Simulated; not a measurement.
Input and command of a calculation (plane waves; scalar-relativistic PAW potentials unless the input names others):

```yaml
crystal:
  lattice:
    - [0.0, 1.09526502, 1.09526502]
    - [1.09526502, 0.0, 1.09526502]
    - [1.09526502, 1.09526502, 0.0]
  atoms:
    - { symbol: Li, position: [0.0, 0.0, 0.0] }
basis:
  ecutwfc: 420
kpoints:
  mp_grid: { grid: [16, 16, 16] }
hamiltonian:
  xc: pbe
scf:
  occupations: { method: gaussian, width: 0.1 }
  max_iter: 60
output:
  forces: true
  eigenvalues: true
  stress: true
```

```bash
dft run input.yaml --threads 1 --pin off --max-ram 2560MiB --backend cpu --events-out ev --progress --plain --runs-dir out
```

Abridged log:
```
Pseudopotentials: kind: paw
Pseudopotential: Li, paw, valence charge 3, recommended cutoff 420 eV (normal)
Functional definition: PBE
Crystal: 1 atom, lattice volume = 2.628 Å³
Basis set: ecut = 420 eV, 59 PW (Γ), exchange–correlation on 24×24×24 points (8 copies of the dense FFT grid, shifted against one another)
Bands: 6, of which v1, the nominal top of the filled ones, is band 2 counted from 1 (1 counted from 0)
Symmetry: 48 space group operations
Space group: Fm-3m (ITA 225), of the structure as read, at distance tolerance 1.4e-5 Å
k-points: 145 of 4096
Initial density: superposition of atomic densities (neutral atoms: chi_scale 0, normalization atom), corrected by the library's trained network
Initial wavefunctions: pseudopotential atomic-orbital guess
Functional: x = pbe(κ = 0.804, μ = 0.21951497), c = pbe(β = 0.06672455)
SCF iter   1: F=—  HF=-194.933062 eV  |F-HF|=—  |Δ(HF+E_count)|=         —  Δρ=2.31e-1  dr2=3.76e-1  ethr=1.77e-3  ⟨swp⟩=4.2  Hψ=6080  notcnv=0
SCF iter   2: F=—  HF=-195.334350 eV  |F-HF|=—  |Δ(HF+E_count)|=   4.01e-1  Δρ=1.17e-1  dr2=9.39e-2  ethr=1.77e-3  ⟨swp⟩=2.8  Hψ=2860  notcnv=0  defer=63
SCF iter   3: F=—  HF=-195.491215 eV  |F-HF|=—  |Δ(HF+E_count)|=   1.57e-1  Δρ=6.50e-3  dr2=1.85e-4  ethr=1.77e-3  ⟨swp⟩=2.9  Hψ=1642  notcnv=0  defer=63
SCF iter   4: F=—  HF=-195.491462 eV  |F-HF|=—  |Δ(HF+E_count)|=   2.47e-4  Δρ=8.18e-4  dr2=5.09e-6  ethr=6.17e-6  ⟨swp⟩=2.2  Hψ=1042  notcnv=0  defer=63
SCF iter   5: F=—  HF=-195.491462 eV  |F-HF|=—  |Δ(HF+E_count)|=   5.39e-7  Δρ=6.23e-5  dr2=2.54e-8  ethr=1.70e-7  ⟨swp⟩=1.5  Hψ=887  notcnv=0  defer=63
SCF iter   6: F=-195.491462 eV  HF=-195.491462 eV  |F-HF|=1.14e-11  |Δ(HF+E_count)|=   2.24e-8  Δρ=6.22e-6  dr2=2.92e-10  ethr=8.47e-10  ⟨swp⟩=4.4  Hψ=3996  notcnv=0
SCF 1 converged in 6 iterations: F = -195.491462 eV  dr2 = 2.92e-10
SCF converged after 6 iterations
Free energy (F): -195.491462 eV
Harris-Foulkes:  -195.491462 eV  (|F-HF|=1.14e-11)
Internal energy: -195.488459 eV  (E = F + TS)
E sigma→0 (E₀):  -195.489961 eV
Entropy (-TS):   -0.003003 eV (-3.003 meV/atom)
Fermi energy:    20.489935 eV
--- Forces (eV/Å), atoms counted from 1 ---
  atom   1  Li     0.00000000     0.00000000     0.00000000
--- Stress (GPa, compression-positive) ---
      713.215359       0.000000       0.000000
        0.000000     713.215359       0.000000
        0.000000       0.000000     713.215359
  P = ⅓ Tr σ = 713.2154 GPa (7132.154 kbar)
```

Problem. The run was meant for a cell not far from equilibrium. What should be changed?

Solution. The fault is a lattice far too small (lattice vectors times 0.529). Setting it back cures it. The run converged all the same, with an energy at zero smearing 9.2 eV/atom above the reference's, pressure 713.22 GPa, largest force 0.000 eV/Å, no gap on the mesh, so convergence alone doesn't show that an input is right. A reference run of the cell with lattice vectors 0.0000 2.0698 2.0698; 2.0698 0.0000 2.0698; 2.0698 2.0698 0.0000 Å and the atoms in their places converged with pressure 2.23 GPa, largest force 0.000 eV/Å, no gap on the mesh.

Time: 0.48 s on 1 thread of Arm Neoverse V2 (shared host), peak memory 0.22 GiB.